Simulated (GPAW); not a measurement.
# V (Im-3m) in GPAW: a series of runs

One crystal, V, is run at these levels: RPBE, revPBE, BLYP, PBE; tasks: single point, relaxation of cell and atoms.

All numbers are computed with GPAW 26.7.0; they aren't measurements. Logs are shortened: lines on timing, memory, paths and dates and some standing lists are left out, and cuts for length are marked. The log counts tension as positive stress, the text compression.

### Step 1. The crystal as given

Symmetry: Im-3m, No. 229, cubic system. The conventional cell has a = 3.029 Å, b = 3.029 Å, c = 3.029 Å, α = 90.00°, β = 90.00°, γ = 90.00°. Around V (site symmetry m-3m) lie 8 V at 2.62 Å.

### Step 2. Single point, RPBE, collinear spin, ferromagnetic start

run.py reads:

```python
from ase.dft.bandgap import bandgap
from ase.io import read, write
from ase.units import GPa
from gpaw import GPAW, PW

atoms = read('V.xyz')
atoms.set_initial_magnetic_moments([2.0])

calc = GPAW(mode=PW(600),
            xc='RPBE',
            kpts={'size': (12, 12, 12), 'gamma': True},
            occupations={'name': 'methfessel-paxton', 'order': 0, 'width': 0.1},
            nbands=15,
            convergence={'density': 1e-05, 'energy': 1e-05},
            maxiter=150,
            txt='gpaw.txt')
atoms.calc = calc
energy = atoms.get_potential_energy()
forces = atoms.get_forces()
stress = atoms.get_stress()
calc.write('gs.gpw')
write('result.traj', atoms)
print(f'Energy: {energy:.6f} eV')
print('Forces (eV/A):')
print(forces.round(4))
print('Stress (GPa):', (stress / GPa).round(3))
print('Moments:', calc.get_magnetic_moments().round(3))
print('Fermi level:', round(calc.get_fermi_level(), 4), 'eV')
print(f'Gap: {bandgap(calc)[0]:.4f} eV, direct: {bandgap(calc, direct=True)[0]:.4f} eV')
```

V.xyz reads:

```xyz
1
Lattice="-1.5143500000 1.5143500000 1.5143500000 1.5143500000 -1.5143500000 1.5143500000 1.5143500000 1.5143500000 -1.5143500000" Properties=species:S:1:pos:R:3 pbc="T T T"
V      0.0000000000      0.0000000000      0.0000000000
```

Potentials or basis: the program's PAW data sets (release 1.2.1) made for this functional, pw.

Run with:

```sh
$ OMP_NUM_THREADS=1 python run.py
```

gpaw.txt:

```text
__  _  _
 | _ |_)|_||  |
 |__||  | ||/\| - 26.7.0

Input parameters:
  mode=PW(ecut=600.0),
  convergence={'density': 1e-05, 'energy': 1e-05},
  kpts=MonkhorstPack(size=(12, 12, 12), gamma=True),
  maxiter=150,
  nbands=15,
  occupations=Occupations(name='methfessel-paxton', order=0, width=0.1),
  xc=XC(name='RPBE')

Diagonalizing LCAO Hamiltonian
Converting LCAO to pw mode

       V

Atoms  # Å, Bohr magnetons
|   | symbol |        x |        y |        z |    initial magnetic moments |
|---|--------|----------|----------|----------|-----------------------------|
| 0 |      V | 0.000000 | 0.000000 | 0.000000 | ( 0.0000,  0.0000,  2.0000) |

Unit cell  # Å
| periodic |         x |         y |         z |  lengths |     angles |
|----------|-----------|-----------|-----------|----------|------------|
|      yes | -1.514350 |  1.514350 |  1.514350 | 2.622931 | 109.471221 |
|      yes |  1.514350 | -1.514350 |  1.514350 | 2.622931 | 109.471221 |
|      yes |  1.514350 |  1.514350 | -1.514350 | 2.622931 | 109.471221 |

Number of symmetries: 48
Symmetry operations  # r_c * U_cc + t_c -> r_c
|    | kind |            matrix            |
|----|------|------------------------------|
|  0 |  σ   |  1, 1, 1,  0, 0,-1,  0,-1, 0 |
|  1 |  C4  |  1, 1, 1,  0, 0,-1, -1, 0, 0 |
|  2 |  C2  |  1, 1, 1,  0,-1, 0,  0, 0,-1 |
|  3 |  S6  |  1, 1, 1,  0,-1, 0, -1, 0, 0 |
|  4 |  S6  |  1, 1, 1, -1, 0, 0,  0, 0,-1 |
|  5 |  C4  |  1, 1, 1, -1, 0, 0,  0,-1, 0 |
|  6 |  E   |  1, 0, 0,  0, 1, 0,  0, 0, 1 |
|  7 |  σ   |  1, 0, 0,  0, 1, 0, -1,-1,-1 |
|  8 |  σ   |  1, 0, 0,  0, 0, 1,  0, 1, 0 |
|  9 |  C3  |  1, 0, 0,  0, 0, 1, -1,-1,-1 |
| 10 |  C3  |  1, 0, 0, -1,-1,-1,  0, 1, 0 |
| 11 |  σ   |  1, 0, 0, -1,-1,-1,  0, 0, 1 |
| 12 |  σ   |  0, 1, 0,  1, 0, 0,  0, 0, 1 |
| 13 |  C2  |  0, 1, 0,  1, 0, 0, -1,-1,-1 |
| 14 |  C3  |  0, 1, 0,  0, 0, 1,  1, 0, 0 |
| 15 |  S4  |  0, 1, 0,  0, 0, 1, -1,-1,-1 |
| 16 |  S4  |  0, 1, 0, -1,-1,-1,  1, 0, 0 |
| 17 |  C3  |  0, 1, 0, -1,-1,-1,  0, 0, 1 |
| 18 |  C3  |  0, 0, 1,  1, 0, 0,  0, 1, 0 |
| 19 |  S4  |  0, 0, 1,  1, 0, 0, -1,-1,-1 |
| 20 |  σ   |  0, 0, 1,  0, 1, 0,  1, 0, 0 |
| 21 |  C3  |  0, 0, 1,  0, 1, 0, -1,-1,-1 |
| 22 |  C2  |  0, 0, 1, -1,-1,-1,  1, 0, 0 |
| 23 |  S4  |  0, 0, 1, -1,-1,-1,  0, 1, 0 |
| 24 |  C4  |  0, 0,-1,  1, 1, 1,  0,-1, 0 |
| 25 |  σ   |  0, 0,-1,  1, 1, 1, -1, 0, 0 |
| 26 |  S6  |  0, 0,-1,  0,-1, 0,  1, 1, 1 |
| 27 |  C2  |  0, 0,-1,  0,-1, 0, -1, 0, 0 |
| 28 |  C4  |  0, 0,-1, -1, 0, 0,  1, 1, 1 |
| 29 |  S6  |  0, 0,-1, -1, 0, 0,  0,-1, 0 |
| 30 |  S6  |  0,-1, 0,  1, 1, 1,  0, 0,-1 |
| 31 |  C4  |  0,-1, 0,  1, 1, 1, -1, 0, 0 |
| 32 |  C4  |  0,-1, 0,  0, 0,-1,  1, 1, 1 |
| 33 |  S6  |  0,-1, 0,  0, 0,-1, -1, 0, 0 |
| 34 |  σ   |  0,-1, 0, -1, 0, 0,  1, 1, 1 |
| 35 |  C2  |  0,-1, 0, -1, 0, 0,  0, 0,-1 |
| 36 |  C2  | -1, 0, 0,  1, 1, 1,  0, 0,-1 |
| 37 |  S6  | -1, 0, 0,  1, 1, 1,  0,-1, 0 |
| 38 |  S6  | -1, 0, 0,  0, 0,-1,  1, 1, 1 |
| 39 |  C2  | -1, 0, 0,  0, 0,-1,  0,-1, 0 |
| 40 |  C2  | -1, 0, 0,  0,-1, 0,  1, 1, 1 |
| 41 |  i   | -1, 0, 0,  0,-1, 0,  0, 0,-1 |
| 42 |  S4  | -1,-1,-1,  1, 0, 0,  0, 1, 0 |
| 43 |  C3  | -1,-1,-1,  1, 0, 0,  0, 0, 1 |
| 44 |  C3  | -1,-1,-1,  0, 1, 0,  1, 0, 0 |
| 45 |  σ   | -1,-1,-1,  0, 1, 0,  0, 0, 1 |
| 46 |  S4  | -1,-1,-1,  0, 0, 1,  1, 0, 0 |
| 47 |  C2  | -1,-1,-1,  0, 0, 1,  0, 1, 0 |

BZ-sampling:
  Number of BZ points: 1728
  Number of IBZ points: 72

  Monkhorst-Pack size: [12, 12, 12]
  Monkhorst-Pack shift: [0.041666666666666664, 0.041666666666666664, 0.041666666666666664]

K-points  # in reciprocal-cell coordinates
|     |                                coordinates |     weight |
|-----|--------------------------------------------|------------|
|   0 | ( -0.00000000,  -0.00000000,  -0.00000000) | 0.00057870 |
|   1 | (  0.08333333,  -0.00000000,  -0.00000000) | 0.00694444 |
|   2 | (  0.08333333,   0.08333333,  -0.08333333) | 0.00347222 |
|   3 | (  0.16666667,  -0.00000000,  -0.08333333) | 0.01388889 |
|   4 | (  0.16666667,  -0.00000000,  -0.00000000) | 0.00694444 |
|   5 | (  0.16666667,   0.08333333,  -0.08333333) | 0.01388889 |
|   6 | (  0.16666667,   0.16666667,  -0.16666667) | 0.00347222 |
|   7 | (  0.25000000,  -0.08333333,  -0.08333333) | 0.00462963 |
|   8 | (  0.25000000,  -0.00000000,  -0.08333333) | 0.02777778 |
|   9 | (  0.25000000,  -0.00000000,  -0.00000000) | 0.00694444 |
| ... |                                            |            |
|  71 | (  0.50000000,   0.50000000,   0.50000000) | 0.00057870 |

Plane wave coefficients: 476
Cutoff: 600.0 eV

Spin-components: 2 (collinear spins)
Bands:           15
Projectors:      6
Spin-degeneracy: 1
Datatype:        complex128

Parallelization:
  kpt:    1
  domain: 1
  band:   1

Density:
  Valence electrons: 13.0
  Components: 2
  Grid points: [15 15 15]
  Charge: 0.0  # |e|

Potential:
  Grid points: [15 15 15]

species:
  V:
    name:    Vanadium
    Z:       23.0
    valence: 13
    core:    10
    charge:  0.0  # [|e|]
    compensation charges:
      type: gauss
      rc: 0.37  # [Å]
      lmax: 2
    cutoffs:
      filter: 2.14  # [Å]
      core: 0.96  # [Å]
    projectors
    | kind |    occ | energy [eV] | rcut [Å] |
    |------|--------|-------------|----------|
    |   3s |  2.000 |     -70.322 |    1.254 |
    |   4s |  2.000 |      -4.648 |    1.254 |
    |   3p |  6.000 |     -44.073 |    1.281 |
    |   4p |  0.000 |      -1.446 |    1.281 |
    |   3d |  3.000 |      -5.111 |    1.169 |
    |    d |        |      22.100 |    1.169 |

    Using partial waves for V as LCAO basis

Reference energy: -25825.386747  # eV

eigensolver:
  PPCG
  Converge bands: occupied
  niter=2

density mixing:
  MSR1-Mixer
  Pratt-step length: 0.05
  Maximum mixing coefficient: 0.75
  Old densities: 10
  SVD Regularization: 0.005
  Good broyden scale: 1.0
  Trust region scale: 1.0
  Backstep threshold: 4.0
  History deletion threshold: 6.0
  Fourier metric: weight=20.0, sigma=0.015

occupation numbers:
  Methfessel-Paxton:
    width: 0.1000  # eV
    order: 0

poisson solver:
  ecut: 4800.0  # eV

xc functional:
  name: RPBE with 2 nearest neighbor stencil

convergence criteria:
- Maximum integral of absolute [dens]ity change: 1e-05 electrons / valence electron
- Maximum [total energy] change in last 3 cyles: 1e-05 eV / valence electron
- Maximum integral of absolute [eigenst]ate change: 4e-08 eV^2 / valence electron
maximum number of iterations: 150

SCF iterations
|iter     | |      energy | eigst |  dens |  magmom |
|---------|-|-------------|-------|-------|---------|
|iter:   1| |   -7.961293 | +0.30 |       |  +2.0078|
|iter:   2| |   -7.895558 | -2.53 | -0.82 |  +1.9491|
|iter:   3| |   -7.928335 | -1.92 | -0.86 |  +1.2064|
|iter:   4| |   -7.996504 | -3.44 | -1.33 |  +0.8526|
|iter:   5| |   -8.014586 | -3.39 | -1.63 |  +0.5435|
|iter:   6| |   -8.017307 | -4.34 | -2.16 |  +0.4320|
|iter:   7| |   -8.022647 | -3.41 | -2.31 |  +0.2117|
|iter:   8| |   -8.023745 | -3.98 | -2.67 |  +0.1459|
|iter:   9| |   -8.024159 | -4.05 | -2.88 |  +0.0802|
|iter:  10| |   -8.024217 | -4.72 | -3.19 |  +0.0396|
|iter:  11| |   -8.024226c| -5.54 | -3.49 |  +0.0214|
|iter:  12| |   -8.024229c| -5.83 | -3.76 |  +0.0092|
|iter:  13| |   -8.024230c| -6.23 | -4.12 |  +0.0018|
|iter:  14| |   -8.024230c| -7.15 | -4.77 |  -0.0006|
|iter:  15| |   -8.024230c| -8.17c| -5.22c|  -0.0001|

Converged in 15 steps
Energy contributions relative to reference atoms: (reference = -25825.386747)

Energy contributions:
  Kinetic:          -3.205432
  Coulomb:           2.148276
  Zero:              0.157131
  External:          0.000000
  Xc:               -7.118761
  Entropy:          -0.010888
  Spinorbit:         0.000000
  ----------------------------
  Free energy:      -8.029674
  Extrapolated:     -8.024230

dipole moment: (-3.656243, -3.656243, -3.656243)  # |e|*Ang

Total magnetic moment: (0.000000, 0.000000, -0.000063)

Local magnetic moments
|        x |        y |         z |
|----------|----------|-----------|
| 0.000000 | 0.000000 | -0.000051 |  # V    0

Fermi level: 9.227
Eigenvalues  # (at kpt = [-0.000, -0.000, -0.000])
| band index |      eig [eV] | occ [0-1] |      eig [eV] | occ [0-1] |
|------------|---------------|-----------|---------------|-----------|
|          0 |       -54.681 |     1.000 |       -54.681 |     1.000 |
|          1 |       -27.980 |     1.000 |       -27.980 |     1.000 |
|          2 |       -27.980 |     1.000 |       -27.980 |     1.000 |
|          3 |       -27.980 |     1.000 |       -27.980 |     1.000 |
|          4 |         2.732 |     1.000 |         2.732 |     1.000 |
|          5 |         9.651 |     0.000 |         9.651 |     0.000 |
|          6 |         9.651 |     0.000 |         9.651 |     0.000 |
|          7 |         9.651 |     0.000 |         9.651 |     0.000 |
|          8 |        11.563 |     0.000 |        11.563 |     0.000 |
|          9 |        11.563 |     0.000 |        11.563 |     0.000 |
|         10 |        29.717 |     0.000 |        29.717 |     0.000 |
|         11 |        29.717 |     0.000 |        29.717 |     0.000 |
|         12 |        29.717 |     0.000 |        29.717 |     0.000 |
|        ... |               |           |               |           |
|         14 |        35.999 |     0.000 |        35.999 |     0.000 |

No gap
No difference between direct/indirect transitions

Forces  # eV/Ang
|       x |       y |        z |
|---------|---------|----------|
| 0.00000 | 0.00000 | -0.00000 |  # V    0

Stress tensor  # eV/Ang^3
|         x |         y |         z |
|-----------|-----------|-----------|
| -0.001854 |  0.000000 | -0.000000 |
|  0.000000 | -0.001854 | -0.000000 |
| -0.000000 | -0.000000 | -0.001854 |

# Writing to gs.gpw (mode='')
```

It took 29 s on 1 thread of Arm Neoverse V1, shared host; peak memory 0.15 GiB.

What came out:

| Property | Result |
| --- | --- |
| Free energy | -8.0297 eV |
| Pressure | 0.3 GPa |
| Band gap on the k mesh | none (metal or under the smearing width) |
| Net moment | 0.00 μB per cell |

Levels at points of the mesh, in eV from the Fermi level:
Spin up:
| k point | band 2 | band 3 | band 4 | band 5 | band 6 | band 7 | band 8 | band 9 | band 10 | band 11 |
| --- | --- | --- | --- | --- | --- | --- | --- | --- | --- | --- |
| (0.00, 0.00, 0.00) | -37.21 | -37.21 | -37.21 | -6.49 | 0.42 | 0.42 | 0.42 | 2.34 | 2.34 | 20.49 |
| (0.50, 0.50, 0.00) | -38.01 | -37.46 | -37.21 | -3.02 | -1.04 | 1.51 | 2.34 | 2.68 | 3.96 | 9.86 |
| (0.50, 0.50, 0.50) | -37.76 | -37.76 | -37.76 | -2.81 | -2.81 | 3.59 | 3.59 | 3.59 | 9.96 | 9.96 |
Spin down:
| k point | band 4 | band 5 | band 6 | band 7 | band 8 | band 9 |
| --- | --- | --- | --- | --- | --- | --- |
| (0.00, 0.00, 0.00) | -37.21 | -6.49 | 0.42 | 0.42 | 0.42 | 2.34 |
| (0.50, 0.50, 0.00) | -37.21 | -3.02 | -1.04 | 1.51 | 2.34 | 2.68 |
| (0.50, 0.50, 0.50) | -37.76 | -2.81 | -2.81 | 3.59 | 3.59 | 3.59 |

### Step 3. Relaxation of cell and atoms, revPBE, collinear spin, ferromagnetic start

run.py reads:

```python
from ase.filters import FrechetCellFilter
from ase.io import read, write
from ase.optimize import BFGS
from gpaw import GPAW, PW

atoms = read('V.xyz')
atoms.set_initial_magnetic_moments([2.0])

calc = GPAW(mode=PW(600),
            xc='revPBE',
            kpts={'size': (12, 12, 12), 'gamma': True},
            occupations={'name': 'fermi-dirac', 'width': 0.05},
            nbands=15,
            convergence={'density': 1e-05, 'forces': 0.0001},
            maxiter=150,
            txt='gpaw.txt')
atoms.calc = calc
opt = BFGS(FrechetCellFilter(atoms), trajectory='relax.traj', logfile='-')
done = opt.run(fmax=0.02, steps=40)
calc.write('gs.gpw')
write('result.traj', atoms)
print('Converged:', done)
print('Cell:', atoms.cell.cellpar().round(4))
print('Volume:', round(atoms.get_volume(), 4))
print(atoms.get_scaled_positions().round(5))
```

V.xyz is that of step 2.

Potentials or basis: the program's PAW data sets (release 1.2.1) made for this functional, pw.

Run with:

```sh
$ OMP_NUM_THREADS=1 python run.py
```

gpaw.txt:

```text
__  _  _
 | _ |_)|_||  |
 |__||  | ||/\| - 26.7.0

Input parameters:
  mode=PW(ecut=600.0),
  convergence={'density': 1e-05, 'forces': 0.0001},
  kpts=MonkhorstPack(size=(12, 12, 12), gamma=True),
  maxiter=150,
  nbands=15,
  occupations=Occupations(name='fermi-dirac', width=0.05),
  xc=XC(name='revPBE')

Diagonalizing LCAO Hamiltonian
Converting LCAO to pw mode

       V

Atoms  # Å, Bohr magnetons
|   | symbol |        x |        y |        z |    initial magnetic moments |
|---|--------|----------|----------|----------|-----------------------------|
| 0 |      V | 0.000000 | 0.000000 | 0.000000 | ( 0.0000,  0.0000,  2.0000) |

Unit cell  # Å
| periodic |         x |         y |         z |  lengths |     angles |
|----------|-----------|-----------|-----------|----------|------------|
|      yes | -1.514350 |  1.514350 |  1.514350 | 2.622931 | 109.471221 |
|      yes |  1.514350 | -1.514350 |  1.514350 | 2.622931 | 109.471221 |
|      yes |  1.514350 |  1.514350 | -1.514350 | 2.622931 | 109.471221 |
[... 229 lines left out ...]
Stress tensor  # eV/Ang^3
[... 251 lines left out ...]
|  0.002105 | 0.000000 | -0.000000 |
|  0.000000 | 0.002105 |  0.000000 |
| -0.000000 | 0.000000 |  0.002105 |

Forces  # eV/Ang
|        x |        y |       z |
|----------|----------|---------|
| -0.00000 | -0.00000 | 0.00000 |  # V    0

Interpolating wave functions to new cell

       V

Atoms  # Å, Bohr magnetons
|   | symbol |        x |         y |         z |    initial magnetic moments |
|---|--------|----------|-----------|-----------|-----------------------------|
| 0 |      V | 0.000000 | -0.000000 | -0.000000 | ( 0.0000,  0.0000,  0.0000) |

Unit cell  # Å
| periodic |         x |         y |         z |  lengths |     angles |
|----------|-----------|-----------|-----------|----------|------------|
|      yes | -1.511626 |  1.511626 |  1.511626 | 2.618212 | 109.471221 |
|      yes |  1.511626 | -1.511626 |  1.511626 | 2.618212 | 109.471221 |
|      yes |  1.511626 |  1.511626 | -1.511626 | 2.618212 | 109.471221 |
[... 218 lines left out ...]
No gap
No difference between direct/indirect transitions

Stress tensor  # eV/Ang^3
|         x |         y |         z |
|-----------|-----------|-----------|
| -0.000009 |  0.000000 | -0.000000 |
|  0.000000 | -0.000009 |  0.000000 |
| -0.000000 |  0.000000 | -0.000009 |

Forces  # eV/Ang
|        x |       y |       z |
|----------|---------|---------|
| -0.00000 | 0.00000 | 0.00000 |  # V    0

# Writing to gs.gpw (mode='')
```

stdout:

```text
Step          Energy          fmax
BFGS:    0       -8.126292        0.080303
BFGS:    1       -8.126476        0.029145
BFGS:    2       -8.126502        0.000122
Converged: True
Cell: [  2.6182   2.6182   2.6182 109.4712 109.4712 109.4712]
Volume: 13.8163
[[0. 0. 0.]]
```

It took 51 s on 1 thread of Arm Neoverse V1, shared host; peak memory 0.17 GiB.

What came out:

```yaml
Free_energy: -8.1265 eV
Relaxed_volume: 13.82 Å³/atom
Relaxed_cell: a = 2.618 Å, b = 2.618 Å, c = 2.618 Å, α = 109.47°, β = 109.47°, γ = 109.47°
Space_group_after_relaxing_to_0.05_Å: Im-3m (No. 229)
Energy_gained_by_relaxing: 0.2 meV/atom
Ionic_steps: 3
Pressure_after_relaxing: 0.0 GPa
Band_gap_on_the_k_mesh: none (metal or under the smearing width)
Net_moment: 0.00 μB per cell
```

Step by step:
```
step  energy change (eV)  largest force (eV/Å)  pressure (GPa)  volume (Å³)
   1              0.0000                0.0000           -0.93        13.89
   2             -0.0002                0.0000           -0.34        13.84
   3             -0.0002                0.0000            0.00        13.82
```

Final structure:
```
CELL_PARAMETERS angstrom
-1.51163 1.51163 1.51163
1.51163 -1.51163 1.51163
1.51163 1.51163 -1.51163
ATOMIC_POSITIONS crystal
V 0.00000 0.00000 0.00000
```

Caveat: each step starts from the last one's moments, so a moment once lost doesn't come back; the real-space grid changes only in steps as the cell moves.

### Step 4. Relaxation of cell and atoms, BLYP, collinear spin, ferromagnetic start

run.py reads:

```python
from ase.filters import FrechetCellFilter
from ase.io import read, write
from ase.optimize import FIRE
from gpaw import GPAW, PW, setup_paths

setup_paths.insert(0, '.')

atoms = read('V.xyz')
atoms.set_initial_magnetic_moments([2.0])

calc = GPAW(mode=PW(600),
            xc='BLYP',
            kpts={'size': (12, 12, 12), 'gamma': True},
            occupations={'name': 'fermi-dirac', 'width': 0.05},
            nbands=15,
            convergence={'density': 1e-05, 'forces': 0.0001},
            eigensolver='davidson',
            maxiter=150,
            txt='gpaw.txt')
atoms.calc = calc
opt = FIRE(FrechetCellFilter(atoms), trajectory='relax.traj', logfile='-')
done = opt.run(fmax=0.05, steps=100)
calc.write('gs.gpw')
write('result.traj', atoms)
print('Converged:', done)
print('Cell:', atoms.cell.cellpar().round(4))
print('Volume:', round(atoms.get_volume(), 4))
print(atoms.get_scaled_positions().round(5))
```

V.xyz is that of step 3.

Potentials or basis: PAW data sets generated in the run's folder for this functional, pw.

Run with:

```sh
$ gpaw-setup -f BLYP V
$ OMP_NUM_THREADS=1 python run.py
```

Run time: 24 s. Hardware: 1 thread of Arm Neoverse V1, shared host; peak memory 0.15 GiB.

It converged, with:

* Free energy: -7.3700 eV
* Pressure after relaxing: -0.4 GPa
* Band gap on the k mesh: none (metal or under the smearing width)
* Net moment: 0.00 μB per cell

Final structure:
```
V
1.0
    -1.51435    1.51435    1.51435
     1.51435   -1.51435    1.51435
     1.51435    1.51435   -1.51435
V
1
Direct
  0.00000 0.00000 0.00000
```

Levels at points of the mesh, in eV from the Fermi level:
Spin up:
```csv
k point,band 3,band 4,band 5,band 6,band 7,band 8,band 9,band 10
"(0.00, 0.00, 0.00)",-37.07,-37.07,-6.35,0.35,0.35,0.35,2.31,2.31
"(0.50, 0.50, 0.00)",-37.32,-37.07,-3.00,-1.09,1.72,2.29,2.64,3.91
"(0.50, 0.50, 0.50)",-37.63,-37.63,-2.78,-2.78,3.53,3.53,3.53,10.04
```
Spin down:
```tsv
k point	band 3	band 4	band 5	band 6	band 7	band 8	band 9	band 10
(0.00, 0.00, 0.00)	-37.07	-37.07	-6.35	0.35	0.35	0.35	2.31	2.31
(0.50, 0.50, 0.00)	-37.32	-37.07	-3.00	-1.09	1.72	2.29	2.64	3.91
(0.50, 0.50, 0.50)	-37.63	-37.63	-2.78	-2.78	3.53	3.53	3.53	10.04
```

Caveat: each step starts from the last one's moments, so a moment once lost doesn't come back; the relaxation stopped at its first step, so nothing moved; the real-space grid changes only in steps as the cell moves.

[end of part 1 of 2]
